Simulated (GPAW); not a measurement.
# MoSe2 (R3m) in GPAW: a series of runs

The runs below take MoSe2 through band structure, with PBE.

Program: GPAW 26.7.0. These are calculated values, not measurements. Logs are shortened: lines on timing, memory, paths and dates and some standing lists are left out, and cuts for length are marked. The log counts tension as positive stress, the text compression.

**1. The structure**

Symmetry: R3m, No. 160, trigonal system. Conventional cell: a = 3.320 Å, b = 3.320 Å, c = 20.579 Å, α = 90.00°, β = 90.00°, γ = 120.00°. Around Mo (site symmetry 3m) lie 6 Se at 2.53 Å. Around Se (site symmetry 3m) lie 3 Mo at 2.53 Å. Around Se (site symmetry 3m) lie 3 Mo at 2.53 Å.

Measurements of this composition are mostly on another form, of space group No. 194.

**2. Band structure, PBE**

Contents of run.py:

```python
from ase.dft.bandgap import bandgap
from ase.io import read, write
from ase.units import GPa
from gpaw import GPAW, PW

atoms = read('MoSe2.xyz')

calc = GPAW(mode=PW(600),
            xc='PBE',
            kpts={'size': (7, 7, 7), 'gamma': True},
            occupations={'name': 'fermi-dirac', 'width': 0.05},
            nbands=25,
            convergence={'density': 1e-05, 'energy': 1e-05},
            maxiter=150,
            txt='gpaw.txt')
atoms.calc = calc
energy = atoms.get_potential_energy()
forces = atoms.get_forces()
stress = atoms.get_stress()
calc.write('gs.gpw')
write('result.traj', atoms)
print(f'Energy: {energy:.6f} eV')
print('Forces (eV/A):')
print(forces.round(4))
print('Stress (GPa):', (stress / GPa).round(3))
print('Fermi level:', round(calc.get_fermi_level(), 4), 'eV')
print(f'Gap: {bandgap(calc)[0]:.4f} eV, direct: {bandgap(calc, direct=True)[0]:.4f} eV')

path = atoms.cell.bandpath('GLB1,BZGX,QFP1Z,LP', npoints=80, eps=1e-4)
bs_calc = calc.fixed_density(kpts=path, symmetry='off', nbands=40,
                             convergence={'bands': 'CBM+6.0', 'eigenstates': 1e-6}, txt='bands.txt')
bs = bs_calc.band_structure()
bs.write('bs.json')
print(f'Gap on the path: {bandgap(bs_calc)[0]:.4f} eV')
```

Contents of MoSe2.xyz:

```xyz
3
Lattice="1.6600684646 0.9584409749 6.8597863850 -1.6600684646 0.9584409749 6.8597863850 0.0000000000 -1.9168819498 6.8597863850" Properties=species:S:1:pos:R:3 pbc="T T T"
Mo     0.0000000000      0.0000000000     13.7214926870
Se     0.0000000000      0.0000000000      5.2078630472
Se     0.0000000000      0.0000000000      8.5166564520
```

Potentials or basis: GPAW PAW data sets (gpaw-data 1.2.1), pw.

Run with:

```console
$ OMP_NUM_THREADS=1 python run.py
```

gpaw.txt:

```text
__  _  _
 | _ |_)|_||  |
 |__||  | ||/\| - 26.7.0

Input parameters:
  mode=PW(ecut=600.0),
  convergence={'density': 1e-05, 'energy': 1e-05},
  kpts=MonkhorstPack(size=(7, 7, 7), gamma=True),
  maxiter=150,
  nbands=25,
  occupations=Occupations(name='fermi-dirac', width=0.05),
  xc=XC(name='PBE')

Diagonalizing LCAO Hamiltonian
Converting LCAO to pw mode

       Mo

       Se

       Se

Atoms  # Å, Bohr magnetons
|   | symbol |        x |        y |         z |    initial magnetic moments |
|---|--------|----------|----------|-----------|-----------------------------|
| 0 |     Mo | 0.000000 | 0.000000 | 13.721493 | ( 0.0000,  0.0000,  0.0000) |
| 1 |     Se | 0.000000 | 0.000000 |  5.207863 | ( 0.0000,  0.0000,  0.0000) |
| 2 |     Se | 0.000000 | 0.000000 |  8.516656 | ( 0.0000,  0.0000,  0.0000) |

Unit cell  # Å
| periodic |         x |         y |        z |  lengths |    angles |
|----------|-----------|-----------|----------|----------|-----------|
|      yes |  1.660068 |  0.958441 | 6.859786 | 7.122577 | 26.955922 |
|      yes | -1.660068 |  0.958441 | 6.859786 | 7.122577 | 26.955922 |
|      yes |  0.000000 | -1.916882 | 6.859786 | 7.122577 | 26.955922 |

Number of symmetries: 6
Symmetry operations  # r_c * U_cc + t_c -> r_c
|   | kind |            matrix            |
|---|------|------------------------------|
| 0 |  E   |  1, 0, 0,  0, 1, 0,  0, 0, 1 |
| 1 |  σ   |  1, 0, 0,  0, 0, 1,  0, 1, 0 |
| 2 |  σ   |  0, 1, 0,  1, 0, 0,  0, 0, 1 |
| 3 |  C3  |  0, 1, 0,  0, 0, 1,  1, 0, 0 |
| 4 |  C3  |  0, 0, 1,  1, 0, 0,  0, 1, 0 |
| 5 |  σ   |  0, 0, 1,  0, 1, 0,  1, 0, 0 |

BZ-sampling:
  Number of BZ points: 343
  Number of IBZ points: 44

  Monkhorst-Pack size: [7, 7, 7]
  Monkhorst-Pack shift: [0, 0, 0]

K-points  # in reciprocal-cell coordinates
|     |                                coordinates |     weight |
|-----|--------------------------------------------|------------|
|   0 | (  0.00000000,   0.00000000,   0.00000000) | 0.00291545 |
|   1 | (  0.14285714,   0.00000000,  -0.14285714) | 0.01749271 |
|   2 | (  0.14285714,   0.00000000,   0.00000000) | 0.01749271 |
|   3 | (  0.14285714,   0.14285714,  -0.14285714) | 0.01749271 |
|   4 | (  0.14285714,   0.14285714,   0.00000000) | 0.01749271 |
|   5 | (  0.14285714,   0.14285714,   0.14285714) | 0.00583090 |
|   6 | (  0.28571429,  -0.14285714,  -0.14285714) | 0.01749271 |
|   7 | (  0.28571429,   0.00000000,  -0.28571429) | 0.01749271 |
|   8 | (  0.28571429,   0.00000000,  -0.14285714) | 0.03498542 |
|   9 | (  0.28571429,   0.00000000,   0.00000000) | 0.01749271 |
| ... |                                            |            |
|  43 | (  0.42857143,   0.42857143,   0.42857143) | 0.00583090 |

Plane wave coefficients: 2212
Cutoff: 600.0 eV

Spin-components: 1 (collinear spins)
Bands:           25
Projectors:      16
Spin-degeneracy: 2
Datatype:        complex128

Parallelization:
  kpt:    1
  domain: 1
  band:   1

Density:
  Valence electrons: 26.0
  Components: 1
  Grid points: [42 42 42]
  Charge: 0.0  # |e|

Potential:
  Grid points: [42 42 42]

species:
  Mo:
    name:    Molybdenum
    Z:       42.0
    valence: 14
    core:    28
    charge:  0.0  # [|e|]
    compensation charges:
      type: gauss
      rc: 0.38  # [Å]
      lmax: 2
    cutoffs:
      filter: 2.16  # [Å]
      core: 1.42  # [Å]
    projectors
    | kind |    occ | energy [eV] | rcut [Å] |
    |------|--------|-------------|----------|
    |   4s |  2.000 |     -64.307 |    1.238 |
    |   5s |  1.000 |      -4.084 |    1.238 |
    |   4p |  6.000 |     -38.491 |    1.296 |
    |   5p |  0.000 |      -1.044 |    1.296 |
    |   4d |  5.000 |      -3.754 |    1.296 |
    |    d |        |      23.458 |    1.296 |

    Using partial waves for Mo as LCAO basis

  Se:
    name:    Selenium
    Z:       34.0
    valence: 6
    core:    28
    charge:  0.0  # [|e|]
    compensation charges:
      type: gauss
      rc: 0.27  # [Å]
      lmax: 2
    cutoffs:
      filter: 1.77  # [Å]
      core: 2.67  # [Å]
    projectors
    | kind |    occ | energy [eV] | rcut [Å] |
    |------|--------|-------------|----------|
    |   4s |  2.000 |     -17.277 |    0.847 |
    |   4p |  4.000 |      -6.512 |    1.005 |
    |    s |        |       9.935 |    0.847 |
    |    p |        |      20.699 |    1.005 |
    |    d |        |       0.000 |    0.847 |

    Using partial waves for Se as LCAO basis

Reference energy: -242341.136893  # eV

eigensolver:
  PPCG
  Converge bands: occupied
  niter=2

density mixing:
  MSR1-Mixer
  Pratt-step length: 0.05
  Maximum mixing coefficient: 0.75
  Old densities: 10
  SVD Regularization: 0.005
  Good broyden scale: 1.0
  Trust region scale: 1.0
  Backstep threshold: 4.0
  History deletion threshold: 6.0
  Fourier metric: weight=20.0, sigma=0.015

occupation numbers:
  Fermi-Dirac:
    width: 0.0500  # eV

poisson solver:
  ecut: 4800.0  # eV

xc functional:
  name: PBE with 2 nearest neighbor stencil

convergence criteria:
[... 6 lines left out ...]
|iter     | |      energy | eigst |  dens |
|---------|-|-------------|-------|-------|
|iter:   1| |  -21.469542 | +0.19 |       |
|iter:   2| |  -21.056157 | -1.78 | -1.02 |
|iter:   3| |  -20.339300 | -1.52 | -1.09 |
|iter:   4| |  -20.293451 | -2.30 | -1.46 |
|iter:   5| |  -20.295246 | -3.13 | -1.88 |
|iter:   6| |  -20.293218 | -4.07 | -2.25 |
|iter:   7| |  -20.293149 | -4.82 | -2.85 |
|iter:   8| |  -20.293151c| -5.90 | -3.42 |
|iter:   9| |  -20.293144c| -6.69 | -3.73 |
|iter:  10| |  -20.293144c| -7.84c| -4.28 |
|iter:  11| |  -20.293144c| -7.83c| -4.81 |
|iter:  12| |  -20.293144c| -8.53c| -5.60c|

Converged in 12 steps
Energy contributions relative to reference atoms: (reference = -242341.136893)

Energy contributions:
  Kinetic:           4.781060
  Coulomb:          -9.868492
  Zero:             -0.312543
  External:          0.000000
  Xc:              -14.893169
  Entropy:          -0.000000
  Spinorbit:         0.000000
  ----------------------------
  Free energy:     -20.293144
  Extrapolated:    -20.293144

dipole moment: (-0.000000, -0.000000, -9.639308)  # |e|*Ang

Fermi level: 7.715
Eigenvalues  # (at kpt = [0.000, 0.000, 0.000])
| band index |      eig [eV] | occ [0-2] |
|------------|---------------|-----------|
|          0 |       -53.969 |     2.000 |
|        ... |               |           |
|          5 |        -6.159 |     2.000 |
|          6 |         1.187 |     2.000 |
|          7 |         4.728 |     2.000 |
|          8 |         4.728 |     2.000 |
|          9 |         5.711 |     2.000 |
|         10 |         5.711 |     2.000 |
[... 8 lines left out ...]
|         19 |        15.260 |     0.000 |
|         20 |        17.835 |     0.000 |
|        ... |               |           |
|         24 |        19.666 |     0.000 |

Gap: 1.253 eV
Transition (v -> c):
  (s=0, k=43, n=12, [0.43, 0.43, 0.43]) -> (s=0, k=1, n=13, [0.14, 0.00, -0.14])
Direct/indirect transitions are different
Direct gap: 1.754 eV
Transition at: (s=0, k=7, n=12, [0.29, 0.00, -0.29])

Forces  # eV/Ang
|        x |        y |        z |
|----------|----------|----------|
|  0.00000 |  0.00000 |  0.02093 |  # Mo   0
|  0.00000 | -0.00000 | -0.21867 |  # Se   1
| -0.00000 |  0.00000 |  0.19775 |  # Se   2

Stress tensor  # eV/Ang^3
|         x |         y |         z |
|-----------|-----------|-----------|
| -0.005276 |  0.000000 |  0.000000 |
|  0.000000 | -0.005276 |  0.000000 |
|  0.000000 |  0.000000 | -0.014408 |

# Writing to gs.gpw (mode='')
```

It took 7 min on 1 thread of Arm Neoverse V1, shared host; peak memory 0.49 GiB.

What came out:

```
Free energy             : -20.2931 eV
Pressure                : 1.3 GPa
Largest force           : 0.219 eV/Å
Band gap on the k mesh  : 1.25 eV, indirect (least direct gap 1.75 eV)
Band gap along the path : 1.10 eV, indirect (least direct gap 1.42 eV)
```

Forces in eV/Å, atoms in the order of the input:
```
Mo   0.000  0.000  0.021
Se   0.000  0.000 -0.219
Se   0.000  0.000  0.198
```

Levels at the corners of the path, in eV from the valence-band top:
```
point  band 11  band 12  band 13  band 14  band 15  band 16
    Γ    -1.45    -1.09    -0.80     2.54     2.54     2.87
    L    -1.92    -1.01    -0.92     1.59     1.94     3.47
   B1    -3.21    -2.30    -0.28     1.17     2.31     2.84
    B    -3.21    -2.30    -0.28     1.17     2.31     2.84
    Z    -1.44    -1.44     0.00     2.60     2.60     2.80
    Γ    -1.45    -1.09    -0.80     2.54     2.54     2.87
    X    -3.18    -2.32    -0.27     1.15     2.31     2.83
    Q    -3.18    -2.32    -0.27     1.15     2.31     2.83
    F    -2.28    -1.03    -0.89     1.57     2.04     3.07
   P1    -2.21    -1.01    -0.92     1.57     2.05     3.12
    Z    -1.44    -1.44     0.00     2.60     2.60     2.80
    L    -1.92    -1.01    -0.92     1.59     1.94     3.47
    P    -2.21    -1.01    -0.92     1.57     2.05     3.12
```

Caveat: the mesh misses the band edges, which the band path finds closer together; the program warned that so skewed a cell can give wrong results. PBE gaps usually lie below the measured ones, often by a third to a half.

**3. Band structure, PBE, spin-orbit coupling, no magnetisation**

Changes to run.py since step 2:

```diff
@@ -1,7 +1,18 @@
+import numpy as np
+from ase import Atoms
 from ase.dft.bandgap import bandgap
-from ase.io import read, write
-from ase.units import GPa
+from ase.io import write
+from ase.units import Bohr, GPa
 from gpaw import GPAW, PW
+from gpaw.elf import elf_from_dft_calculation
+from gpaw.spinorbit import soc_eigenstates
 
-atoms = read('MoSe2.xyz')
+atoms = Atoms(['Mo', 'Se', 'Se'],
+              cell=[[1.6600684646, 0.9584409749, 6.859786385],
+                    [-1.6600684646, 0.9584409749, 6.859786385],
+                    [0.0, -1.9168819498, 6.859786385]],
+              scaled_positions=[[0.66675996, 0.66675996, 0.66675996],
+                                [0.25306245, 0.25306245, 0.25306245],
+                                [0.41384459, 0.41384459, 0.41384459]],
+              pbc=True)
 
@@ -28,2 +39,7 @@
 
+# fields on the real-space grid
+write('density.cube', atoms, data=calc.get_pseudo_density() * Bohr**3)
+write('potential.cube', atoms, data=calc.get_electrostatic_potential())
+write('elf.cube', atoms, data=elf_from_dft_calculation(calc).data)
+
 path = atoms.cell.bandpath('GLB1,BZGX,QFP1Z,LP', npoints=80, eps=1e-4)
@@ -34 +50,7 @@
 print(f'Gap on the path: {bandgap(bs_calc)[0]:.4f} eV')
+
+soc = soc_eigenstates(bs_calc, theta=54.7, phi=45)
+np.savetxt('soc_bands.dat', soc.eigenvalues(), fmt='%.4f')
+mesh = soc_eigenstates('gs.gpw', theta=54.7, phi=45)
+np.savetxt('soc_mesh.dat', mesh.eigenvalues(), fmt='%.4f')
+print('Fermi level with spin-orbit coupling:', round(mesh.fermi_level, 4), 'eV')
```

Potentials or basis: GPAW PAW data sets (gpaw-data 1.2.1), pw.

Run with:

```console
$ OMP_NUM_THREADS=1 python run.py
```

gpaw.txt:

```text
__  _  _
 | _ |_)|_||  |
 |__||  | ||/\| - 26.7.0

Input parameters:
  mode=PW(ecut=600.0),
  convergence={'density': 1e-05, 'energy': 1e-05},
  kpts=MonkhorstPack(size=(7, 7, 7), gamma=True),
  maxiter=150,
  nbands=25,
  occupations=Occupations(name='fermi-dirac', width=0.05),
  xc=XC(name='PBE')

Diagonalizing LCAO Hamiltonian
Converting LCAO to pw mode

       Mo

       Se

       Se

Atoms  # Å, Bohr magnetons
|   | symbol |         x |         y |         z |    initial magnetic moments |
|---|--------|-----------|-----------|-----------|-----------------------------|
| 0 |     Mo | -0.000000 | -0.000000 | 13.721493 | ( 0.0000,  0.0000,  0.0000) |
| 1 |     Se | -0.000000 | -0.000000 |  5.207863 | ( 0.0000,  0.0000,  0.0000) |
| 2 |     Se | -0.000000 |  0.000000 |  8.516656 | ( 0.0000,  0.0000,  0.0000) |

Unit cell  # Å
| periodic |         x |         y |        z |  lengths |    angles |
[... 172 lines left out ...]
  Entropy:          -0.000000
  Spinorbit:         0.000000
  ----------------------------
  Free energy:     -20.293144
  Extrapolated:    -20.293144

dipole moment: (-0.000000, 0.000000, -9.639308)  # |e|*Ang

Fermi level: 7.715
Eigenvalues  # (at kpt = [0.000, 0.000, 0.000])
| band index |      eig [eV] | occ [0-2] |
|------------|---------------|-----------|
|          0 |       -53.969 |     2.000 |
|        ... |               |           |
|          5 |        -6.159 |     2.000 |
|          6 |         1.187 |     2.000 |
|          7 |         4.728 |     2.000 |
|          8 |         4.728 |     2.000 |
|          9 |         5.711 |     2.000 |
|         10 |         5.711 |     2.000 |
[... 8 lines left out ...]
|         19 |        15.260 |     0.000 |
|         20 |        17.835 |     0.000 |
|        ... |               |           |
|         24 |        19.666 |     0.000 |

Gap: 1.253 eV
Transition (v -> c):
  (s=0, k=43, n=12, [0.43, 0.43, 0.43]) -> (s=0, k=1, n=13, [0.14, 0.00, -0.14])
Direct/indirect transitions are different
Direct gap: 1.754 eV
Transition at: (s=0, k=7, n=12, [0.29, 0.00, -0.29])

Forces  # eV/Ang
|        x |        y |        z |
|----------|----------|----------|
|  0.00000 | -0.00000 |  0.02093 |  # Mo   0
| -0.00000 |  0.00000 | -0.21867 |  # Se   1
|  0.00000 |  0.00000 |  0.19775 |  # Se   2

Stress tensor  # eV/Ang^3
|         x |         y |         z |
|-----------|-----------|-----------|
| -0.005276 |  0.000000 |  0.000000 |
|  0.000000 | -0.005276 |  0.000000 |
|  0.000000 |  0.000000 | -0.014408 |

# Writing to gs.gpw (mode='')
```

bands.txt:

```text
Diagonalizing LCAO Hamiltonian
Converting LCAO to pw mode
convergence criteria:
- Maximum integral of absolute [eigenst]ate change: 1e-06 eV^2 / valence electron
maximum number of iterations: 150

SCF iterations
|iter     | |      energy | eigst |  dens |
|---------|-|-------------|-------|-------|
|iter:   1| |             | +0.72 |       |
[... 85 lines left out ...]
         [ 0.5343199 ,  0.5343199 ,  0.43136019],
         [ 0.52287994,  0.52287994,  0.45424013],
         [ 0.51143997,  0.51143997,  0.47712006],
         [ 0.5       ,  0.5       ,  0.5       ],
         [ 0.5       ,  0.        ,  0.        ],
         [ 0.60677304,  0.11328015,  0.11328015],
         [ 0.71354607,  0.2265603 ,  0.2265603 ],
         [ 0.82031911,  0.33984045,  0.33984045]])),
  maxiter=150,
  nbands=40,
  occupations=Occupations(name='fermi-dirac', width=0.05),
  symmetry=Symmetry(point_group=False, time_reversal=False),
  xc=XC(name='PBE')
```

It took 7 min on 1 thread of Arm Neoverse V1, shared host; peak memory 0.54 GiB.

What came out:

```yaml
Free_energy: -20.2931 eV
Pressure: 1.3 GPa
Largest_force: 0.219 eV/Å
Band_gap_on_the_k_mesh: 1.23 eV, indirect (least direct gap 1.66 eV)
Band_gap_along_the_path: 1.09 eV, indirect (least direct gap 1.31 eV)
```

Forces on the atoms (eV/Å):
```
Mo   0.000  0.000  0.021
Se   0.000  0.000 -0.219
Se   0.000  0.000  0.198
```

Levels at the corners of the path, in eV from the valence-band top:
```
point  band 24  band 25  band 26  band 27  band 28  band 29
    Γ    -1.10    -0.79    -0.79     2.39     2.39     2.67
    L    -1.05    -0.90    -0.90     1.57     1.57     1.93
   B1    -2.31    -0.38    -0.19     1.15     1.17     2.29
    B    -2.31    -0.38    -0.19     1.15     1.17     2.29
    Z    -1.36     0.00     0.00     2.45     2.45     2.68
    Γ    -1.10    -0.79    -0.79     2.39     2.39     2.67
    X    -2.32    -0.37    -0.18     1.13     1.15     2.30
    Q    -2.32    -0.37    -0.18     1.13     1.15     2.30
    F    -1.05    -0.89    -0.89     1.55     1.55     2.03
   P1    -1.02    -0.91    -0.89     1.55     1.55     2.04
    Z    -1.36     0.00     0.00     2.45     2.45     2.68
    L    -1.05    -0.90    -0.90     1.57     1.57     1.93
    P    -1.02    -0.91    -0.89     1.55     1.55     2.04
```

Caveat: spin-orbit coupling was added after a scalar SCF, so levels and gaps hold it while energy, forces, pressure and moments don't; this program's spin-orbit splittings come out too wide for heavy elements; the mesh misses the band edges, which the band path finds closer together; the program warned that so skewed a cell can give wrong results. PBE gaps usually lie below the measured ones, often by a third to a half.
